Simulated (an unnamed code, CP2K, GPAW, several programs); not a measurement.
# AgRhO2 from cheap methods to r2SCAN, part 2 of 2

AgRhO2 is computed with 7 methods, from the cheapest up to r2SCAN.

Several programs; a static lattice, no spin polarisation. The steps go on from the part before.

## (6) GLLB-SC (model potential, GPAW 26.7.0)

GLLB-SC adds a derivative discontinuity to the Kohn-Sham gap; it has no energy to relax with.

Input file run.py:

```python
import json
from ase import Atoms
from gpaw import GPAW, PW, FermiDirac

atoms = Atoms(['Ag', 'Rh', 'O', 'O'],
              cell=[[1.537235, 0.887523, 6.228757], [-1.537235, 0.887523, 6.228757], [-0.0, -1.775046, 6.228757]],
              scaled_positions=[[0.0, 0.0, 0.0], [0.5, 0.5, 0.5], [0.887421, 0.887421, 0.887421], [0.112579, 0.112579, 0.112579]],
              pbc=True)
calc = GPAW(mode=PW(400), xc='GLLBSC', kpts={'size': (6, 6, 6), 'gamma': True},
            occupations=FermiDirac(0.02), maxiter=100, legacy_gpaw=True, txt='gpaw.txt')
atoms.calc = calc
res = {'energy': atoms.get_potential_energy(force_consistent=True)}
res['electrons'] = calc.get_number_of_electrons()
res['k'] = calc.get_ibz_k_points().tolist()
res['levels'] = [calc.get_eigenvalues(kpt=i).tolist() for i in range(len(res['k']))]
points = [[0.0, 0.0, 0.0], [0.5, 0.5, 0.5], [0.819798, 0.180202, 0.5], [0.5, -0.180202, 0.180202], [0.5, 0.0, 0.0], [0.340101, -0.340101, 0.0], [0.659899, 0.0, 0.340101], [0.5, 0.0, 0.5], [-0.010417, 0.354167, -0.369792], [0.096354, 0.414063, 0.414062], [0.1, 0.4, 0.4]]
bands = calc.fixed_density(kpts=points, symmetry='off', nbands=round(res['electrons']) // 2 + 6, convergence={'bands': -2}, txt='bands.txt')
res['points'] = [bands.get_eigenvalues(kpt=i).tolist() for i in range(len(points))]
homo, lumo = bands.get_homo_lumo()
potential = calc.hamiltonian.xc.response.calculate_discontinuity_potential(homo, lumo)
res['discontinuity'] = bands.hamiltonian.xc.response.calculate_discontinuity(potential)
json.dump(res, open('results.json', 'w'))
print('free energy (eV):', round(res['energy'], 5))
```

Run with:

```sh
python run.py
```

The program printed:

```text
___ ___ ___ _ _ _
 |   |   |_  | | | |
 | | | | | . | | | |
 |__ |  _|___|_____|  26.7.0
 |___|_|

OpenMP: False

Versions:

Paths:

Git-hashes:

OMP_NUM_THREADS: 1

Input parameters:
  kpts: {gamma: True,
         size: (6, 6, 6)}
  maxiter: 100
  mode: {ecut: 400.0,
         name: pw}
  occupations: {fixmagmom: False,
                name: fermi-dirac,
                width: 0.02}
  xc: GLLBSC

System changes: positions, numbers, cell, pbc, initial_charges, initial_magmoms

Initialize ...

species:
  Ag:
    name:    Silver
    id:
    Z:       47.0
    valence: 17
    core:    30
    charge:  0.0  # [|e|]
    compensation charges:
      type: gauss
      rc: 0.40  # [Å]
      lmax: 2
    cutoffs:
      filter: 2.35  # [Å]
      core: 2.19  # [Å]
    projectors
    | kind |    occ | energy [eV] | rcut [Å] |
    |------|--------|-------------|----------|
    |   5s |  1.000 |      -6.187 |    1.286 |
    |   4p |  6.000 |     -60.965 |    1.328 |
    |   5p |  0.000 |      -1.933 |    1.328 |
    |   4d | 10.000 |      -9.899 |    1.180 |
    |    s |        |      21.024 |    1.286 |
    |    d |        |      17.313 |    1.180 |

    Using partial waves for Ag as LCAO basis

  Rh:
    name:    Rhodium
    id:
    Z:       45.0
    valence: 15
    core:    30
    charge:  0.0  # [|e|]
    compensation charges:
      type: gauss
      rc: 0.38  # [Å]
      lmax: 2
    cutoffs:
      filter: 2.48  # [Å]
      core: 2.35  # [Å]
    projectors
    | kind |    occ | energy [eV] | rcut [Å] |
    |------|--------|-------------|----------|
    |   5s |  1.000 |      -6.307 |    1.270 |
    |   4p |  6.000 |     -52.554 |    1.381 |
    |   5p |  0.000 |      -2.240 |    1.381 |
    |   4d |  8.000 |      -8.276 |    1.244 |
    |    s |        |      20.904 |    1.270 |
    |    d |        |      18.935 |    1.244 |

    Using partial waves for Rh as LCAO basis

  O:
    name:    Oxygen
    id:
    Z:       8.0
    valence: 6
    core:    2
    charge:  0.0  # [|e|]
    compensation charges:
      type: gauss
      rc: 0.21  # [Å]
      lmax: 2
    cutoffs:
      filter: 1.17  # [Å]
      core: 0.83  # [Å]
    projectors
    | kind |    occ | energy [eV] | rcut [Å] |
    |------|--------|-------------|----------|
    |   2s |  2.000 |     -28.986 |    0.688 |
    |   2p |  4.000 |     -13.358 |    0.598 |
    |    s |        |      -1.774 |    0.688 |
    |    p |        |      13.853 |    0.598 |
    |    d |        |       0.000 |    0.619 |

    Using partial waves for O as LCAO basis

Reference energy: -278665.154516  # eV

Spin-paired calculation

Convergence criteria:
 Maximum [total energy] change in last 3 cyles: 0.0005 eV / valence electron
 Maximum integral of absolute [dens]ity change: 0.0001 electrons / valence electron
 Maximum integral of absolute [eigenst]ate change: 4e-08 eV^2 / valence electron
 Maximum number of scf [iter]ations: 100
 (Square brackets indicate name in SCF output, whereas a 'c' in
 the SCF output indicates the quantity has converged.)

Symmetries present (total): 4

  ( 1  0  0)  ( 0  1  0)  ( 0 -1  0)  (-1  0  0)
  ( 0  1  0)  ( 1  0  0)  (-1  0  0)  ( 0 -1  0)
  ( 0  0  1)  ( 0  0  1)  ( 0  0 -1)  ( 0  0 -1)

216 k-points: 6 x 6 x 6 Monkhorst-Pack grid + [1/12,1/12,1/12]
68 k-points in the irreducible part of the Brillouin zone
       k-points in crystal coordinates                weights
   0:     0.00000000    0.00000000    0.00000000          1/216
   1:     0.00000000    0.00000000    0.16666667          2/216
   2:     0.00000000    0.00000000    0.33333333          2/216
   3:     0.00000000    0.00000000    0.50000000          1/216
   4:     0.16666667   -0.16666667    0.00000000          2/216
   5:     0.16666667   -0.16666667    0.16666667          4/216
   6:     0.16666667   -0.16666667    0.33333333          4/216
   7:     0.16666667   -0.16666667    0.50000000          2/216
   8:     0.16666667    0.00000000   -0.33333333          4/216
   9:     0.16666667    0.00000000   -0.16666667          4/216
          ...
  67:     0.50000000    0.50000000    0.50000000          1/216

Wave functions: Plane wave expansion
  Cutoff energy: 400.000 eV
  Number of coefficients (min, max): 884, 942
  Pulay-stress correction: 0.000000 eV/Ang^3 (de/decut=0.000000)
  Using FFTW library
  ScaLapack parameters: grid=1x1, blocksize=None
  Wavefunction extrapolation:
    Improved wavefunction reuse through dual PAW basis

Occupation numbers: Fermi-Dirac:
  width: 0.0200  # eV

Eigensolver
   Davidson(niter=2)

Densities:
  Coarse grid: 30*30*30 grid
  Fine grid: 60*60*60 grid
  Total Charge: 0.000000

Density mixing:
  Method: separate
  Backend: msr1
  Linear mixing parameter: 0.05
  old densities: 10
  Width of damping distribution: 1.1
  Damping of long wavelength oscillations: 20

Hamiltonian:
  XC and Coulomb potentials evaluated on a 60*60*60 grid
  Using the GLLBSC Exchange-Correlation functional
  External potential:
    NoExternalPotential

XC parameters: GLLBSC functional being used consists of
  -----------------------------------------------------------------------
  | Weight | Module     | Description                                   |
  -----------------------------------------------------------------------
  |  1.000 | SCREENING  | GGA_X_PBE_SOL with 2 nearest neighbor stencil |
  |  1.000 | RESPONSE   | eps=0.0500 eV                                 |
  |  1.000 | XC         | GGA_C_PBE_SOL with 2 nearest neighbor stencil |
  -----------------------------------------------------------------------

Total number of cores used: 1

Number of atoms: 4
Number of atomic orbitals: 32
Number of bands in calculation: 31
Number of valence electrons: 44
Bands to converge: occupied

... initialized

Initializing position-dependent things.

Density initialized from atomic densities
Creating initial wave functions:
  31 bands from LCAO basis set

       O

       Rh

       O

       Ag

Atomic positions and initial magnetic moments

Positions:
   0 Ag     0.000000    0.000000    0.000000    ( 0.0000,  0.0000,  0.0000)
   1 Rh     0.000000    0.000000    9.343135    ( 0.0000,  0.0000,  0.0000)
   2 O     -0.000000    0.000000   16.582589    ( 0.0000,  0.0000,  0.0000)
   3 O      0.000000    0.000000    2.103682    ( 0.0000,  0.0000,  0.0000)

Unit cell:
           periodic     x           y           z      points  spacing
  1. axis:    yes    1.537235    0.887523    6.228757    30     0.0879
  2. axis:    yes   -1.537235    0.887523    6.228757    30     0.0879
  3. axis:    yes   -0.000000   -1.775046    6.228757    30     0.0879

  Lengths:   6.476743   6.476743   6.476743
  Angles:   27.460011  27.460011  27.460011

Effective grid spacing dv^(1/3) = 0.1236

iter:   1   -27.348687
iter:   2   -23.518447   -0.69  -1.23
iter:   3   -22.990547   -2.18  -1.38
iter:   4   -20.800886   -1.41  -1.44
iter:   5   -20.515102   -2.73  -1.86
iter:   6   -20.456332   -2.32  -1.88
iter:   7   -20.407266   -3.57  -2.39
iter:   8   -20.394567   -3.83  -2.45
iter:   9   -20.360042   -4.06  -2.55
iter:  10   -20.373889   -4.12  -2.79
iter:  11   -20.362659c  -4.91  -2.99
iter:  12   -20.368791c  -5.92  -3.60
iter:  13   -20.371468c  -5.91  -3.62
iter:  14   -20.371529c  -6.71  -4.26c
iter:  15   -20.371469c  -7.30  -4.28c
iter:  16   -20.371511c  -8.11c -4.73c

Converged after 16 iterations.

Dipole moment: (0.000000, 0.000000, 0.000000) |e|*Ang

Energy contributions relative to reference atoms: (reference = -278665.154516)

Kinetic:        +21.937329
Potential:      -20.925951
External:        +0.000000
XC:             -20.979787
Entropy (-ST):   -0.000000
Local:           -0.403102
SIC:             +0.000000
--------------------------
Free energy:    -20.371511
Extrapolated:   -20.371511

GLLBSC response reference energy: 4.51317 eV (from HOMO)

Showing only first 2 kpts
 Kpt  Band  Eigenvalues  Occupancy
  0    20      2.91788    2.00000
  0    21      3.63785    2.00000
  0    22      6.10732    0.00000
  0    23      7.97980    0.00000

  1    20      3.61802    2.00000
  1    21      3.79320    2.00000
  1    22      6.44166    0.00000
  1    23      7.30865    0.00000

Fermi level: 5.10131

Gap: 1.042 eV
Transition (v -> c):
  (s=0, k=20, n=21, [0.33, -0.33, 0.00]) -> (s=0, k=57, n=22, [0.50, 0.17, 0.50])
Direct/indirect transitions are different
Direct gap: 1.303 eV
Transition at: (s=0, k=34, n=21, [0.33, 0.00, 0.33])

free energy (eV): -20.37151
```

Kohn-Sham gap 0.92 eV; with the derivative discontinuity of 0.37 eV the gap is 1.29 eV.

## (7) PBE (plane waves, the unnamed code)

Input file input.yaml:

```yaml
crystal:
  lattice:
    - [1.5372350638, 0.887523078, 6.228757316]
    - [-1.5372350638, 0.887523078, 6.228757316]
    - [0.0, -1.7750461557, 6.228757316]
  atoms:
    - { symbol: Ag, position: [0.0, 0.0, 0.0] }
    - { symbol: Rh, position: [0.5, 0.5, 0.5] }
    - { symbol: O, position: [0.8874206565, 0.8874206565, 0.8874206565] }
    - { symbol: O, position: [0.1125793435, 0.1125793435, 0.1125793435] }
kpoints:
  mp_grid: { grid: [10, 10, 10] }
  band_path:
    path:
      - [0.0, 0.0, 0.0]
      - [0.5, 0.5, 0.5]
      - [0.8197981161, 0.1802018839, 0.5]
      - [0.5, -0.1802018839, 0.1802018839]
      - [0.5, 0.0, 0.0]
      - [0.3401009419, -0.3401009419, 0.0]
      - [0.6598990581, 0.0, 0.3401009419]
      - [0.5, 0.0, 0.5]
      - [-0.010417, 0.354167, -0.369792]
      - [0.096354, 0.414063, 0.414062]
      - [0.1, 0.4, 0.4]
    npoints: 1
hamiltonian:
  xc: pbe
scf:
  occupations: { method: fixed }
  n_extra_bands: 5
output:
  forces: true
  stress: true
  eigenvalues: true
```

Run with:

```sh
dft run input.yaml --threads 2 --pin off --max-ram 2764MiB --backend cpu --events-out ev --progress --plain --runs-dir out
```

The program printed, shortened:

```text
Warning: RAYON_NUM_THREADS=2 ignored (pool sized by the plan → 2); use --threads N
[...]
scf.n_extra_bands = 5 over 24 filled bands (N_el = 48.0): the run solves 29 bands
[...]
[... 5 set-up lines as earlier in the session ...]
[...]
Crystal: 4 atoms, lattice volume = 50.989 Å³
Basis set: ecut = 420 eV, 981 PW (Γ), FFT grids on a1−a3, a2−a3, a3, exchange–correlation on 48×48×90 points (8 copies of the dense FFT grid, shifted against one another)
Bands: 29, of which v1, the nominal top of the filled ones, is band 24 counted from 1 (23 counted from 0)
[... 1 set-up line as earlier in the session ...]
[...]
k-points: 116 of 1000
[...]
SCF iter   1: F=—  HF=-15125.518974 eV  |F-HF|=—  |Δ(HF+E_count)|=         —  Δρ=2.98e-3  dr2=2.94e-3  ethr=1.77e-3  ⟨swp⟩=4.3  Hψ=11515  notcnv=0  defer=271
[...]
SCF iter   7: F=-15125.520421 eV  HF=-15125.520421 eV  |F-HF|=4.71e-9  |Δ(HF+E_count)|=   2.61e-7  Δρ=8.32e-6  dr2=2.32e-8  ethr=2.08e-10  ⟨swp⟩=9.4  Hψ=13841  notcnv=0
[...]
NSCF: frozen V_eff on 11 k-points
SCF converged after 7 iterations
Free energy (F): -15125.520421 eV
[...]
E sigma→0 (E₀):  -15125.520421 eV
Fermi energy:    13.394583 eV
[...]
--- Forces (eV/Å), atoms counted from 1 ---
  atom   1  Ag    -0.00000000     0.00000000    -0.00000000
  atom   2  Rh    -0.00000000     0.00000000     0.00000000
  atom   3  O     -0.00000000    -0.00000000    -0.02687738
  atom   4  O      0.00000000     0.00000000     0.02687738
[...]
--- Stress (GPa, compression-positive) ---
        4.171329      -0.000000      -0.000000
       -0.000000       4.171329       0.000000
       -0.000000       0.000000       5.078364
  P = ⅓ Tr σ = 4.4737 GPa (44.737 kbar)
--- Band table (eV; the first three rows and the last of 116) ---
[...]
```

It took 5.1 s on 2 threads of Arm Neoverse V1, shared host; peak memory 0.41 GiB.

Gap 0.47 eV; pressure 4.5 GPa.

An earlier relaxation at this level, not shown, gives 13.12 Å³ an atom.

Further single points at scaled volumes (its own cell, shape and fractional coordinates held; logs not shown):

```
volume (Å³/atom)  energy (meV/atom, from the lowest)
           12.34                                26.8
           12.73                                 6.3
           13.12                                 0.0
           13.52                                 5.6
           13.91                                21.1
```

A third-order Birch-Murnaghan fit gives V₀ = 13.13 Å³ an atom and B₀ = 161 GPa, with shape and fractional coordinates held.

## (8) r2SCAN (plane waves, the unnamed code)

Changes to input.yaml since step 7:

```diff
@@ -27,3 +27,3 @@
 hamiltonian:
-  xc: pbe
+  xc: r2scan
 scf:
```

Run with:

```sh
dft run input.yaml --threads 2 --pin off --max-ram 2764MiB --backend cpu --events-out ev --progress --plain --runs-dir out
```

The program printed, shortened:

```text
Warning: RAYON_NUM_THREADS=2 ignored (pool sized by the plan → 2); use --threads N
[...]
scf.n_extra_bands = 5 over 24 filled bands (N_el = 48.0): the run solves 29 bands
[...]
[... 1 set-up line as earlier in the session ...]
Pseudopotential: Ag, paw, valence charge 19, recommended cutoff 500 eV (meta_gga), Ag.paw
Pseudopotential: Rh, paw, valence charge 17, recommended cutoff 500 eV (meta_gga), Rh.paw
Pseudopotential: O, paw, valence charge 6, recommended cutoff 500 eV (meta_gga), O.paw
Functional definition: r2SCAN
[...]
Crystal: 4 atoms, lattice volume = 50.989 Å³
Basis set: ecut = 500 eV, 1289 PW (Γ), FFT grids on a1−a3, a2−a3, a3, exchange–correlation on 96×96×192 points (64 copies of the dense FFT grid, shifted against one another)
Bands: 29, of which v1, the nominal top of the filled ones, is band 24 counted from 1 (23 counted from 0)
[... 1 set-up line as earlier in the session ...]
[...]
SCF iter   1: F=—  HF=-15153.994984 eV  |F-HF|=—  |Δ(HF+E_count)|=         —  Δρ=1.59e-2  dr2=7.90e-2  dr2_τ=2.51e-1  ethr=1.77e-3  ⟨swp⟩=4.2  Hψ=11668  notcnv=0  defer=264
[...]
SCF iter   9: F=-15154.056521 eV  HF=-15154.056521 eV  |F-HF|=4.60e-10  |Δ(HF+E_count)|=   2.58e-8  Δρ=2.38e-6  dr2=9.67e-10  dr2_τ=2.12e-10  ethr=2.08e-10  ⟨swp⟩=9.5  Hψ=13694  notcnv=0
[...]
NSCF: frozen V_eff on 11 k-points
SCF converged after 9 iterations
Free energy (F): -15154.056521 eV
[...]
E sigma→0 (E₀):  -15154.056521 eV
Fermi energy:    13.050339 eV
[...]
--- Forces (eV/Å), atoms counted from 1 ---
  atom   1  Ag    -0.00000000     0.00000000    -0.00000000
  atom   2  Rh    -0.00000000     0.00000000     0.00000000
  atom   3  O     -0.00000000    -0.00000000    -0.00063449
  atom   4  O      0.00000000     0.00000000     0.00063449
[...]
--- Stress (GPa, compression-positive) ---
       -0.008980      -0.000000      -0.000000
       -0.000000      -0.008980       0.000000
       -0.000000       0.000000       0.007270
  P = ⅓ Tr σ = -0.0036 GPa (-0.036 kbar)
--- Band table (eV; the first three rows and the last of 116) ---
[...]
```

Run time: 12 s. Hardware: 2 threads of Arm Neoverse V1, shared host; peak memory 0.56 GiB.

Gap 0.86 eV; pressure 0.0 GPa.

An earlier relaxation at this level, not shown, gives 12.75 Å³ an atom.

Further single points at scaled volumes (its own cell, shape and fractional coordinates held; logs not shown):

| volume (Å³/atom) | energy (meV/atom, from the lowest) |
| --- | --- |
| 11.98 | 29.5 |
| 12.36 | 6.9 |
| 12.75 | 0.0 |
| 13.13 | 6.2 |
| 13.51 | 23.3 |

A third-order Birch-Murnaghan fit gives V₀ = 12.75 Å³ an atom and B₀ = 183 GPa, with shape and fractional coordinates held.

## (9) All methods side by side

Gap and time are those of the single point on the reference cell; the volume comes from each method's relaxation, or else from its energy curve; the modulus is at fixed shape. Times are rough (shared host). GLLB-SC's gap includes its derivative discontinuity.

```csv
method,kind,gap (eV),volume (Å³/atom),B₀ (GPa),atoms computed,CPU time
PBE/DZVP,small basis,0.45,13.23,159,4,–
PBE/single-zeta,small basis,0.00,–,–,4,–
PBE/SZV,small basis,0.70,13.87,146,4,–
coarse PBE,low cutoff and mesh,0.45,–,–,4,1.6 s
GLLB-SC,model potential,1.29,–,–,4,–
PBE,plane waves,0.47,13.12,161,4,9.9 s
r2SCAN,plane waves,0.86,12.75,183,4,23 s
```

## (10) Summary of results

The summary covers parts 1 to 2.

```
                                               quantity                                           value
                                                 r2SCAN          gap 0.86 eV, 12.75 Å³/atom, B₀ 183 GPa
         gap: nearest and farthest of the other methods  PBE/SZV (-0.16 eV), PBE/single-zeta (-0.86 eV)
      volume: nearest and farthest of the other methods             PBE/DZVP (+3.8 %), PBE/SZV (+8.8 %)
bulk modulus: nearest and farthest of the other methods               PBE/DZVP (-13 %), PBE/SZV (-20 %)
```

**Reading.** Among the 5 methods compared for the gap (full PBE left aside), PBE/SZV is nearest to r2SCAN and PBE/single-zeta farthest. Among the 2 methods compared for the volume (full PBE left aside), PBE/DZVP is nearest to r2SCAN and PBE/SZV farthest. Among the 2 methods compared for the bulk modulus (full PBE left aside), PBE/DZVP is nearest to r2SCAN and PBE/SZV farthest. A minimal basis or a coarse cutoff and mesh shifts results by its own error, so closeness to r2SCAN can be chance. GLLB-SC is compared with its derivative discontinuity added. No volume is given for PBE/single-zeta, coarse PBE, which can hide a larger miss. Overlaps count as a gap of zero in the misses; they are PBE/single-zeta -0.48 eV. PBE/single-zeta disagrees with r2SCAN even on whether there is a gap. r2SCAN is a yardstick, not the truth: it usually gives gaps below the measured ones.
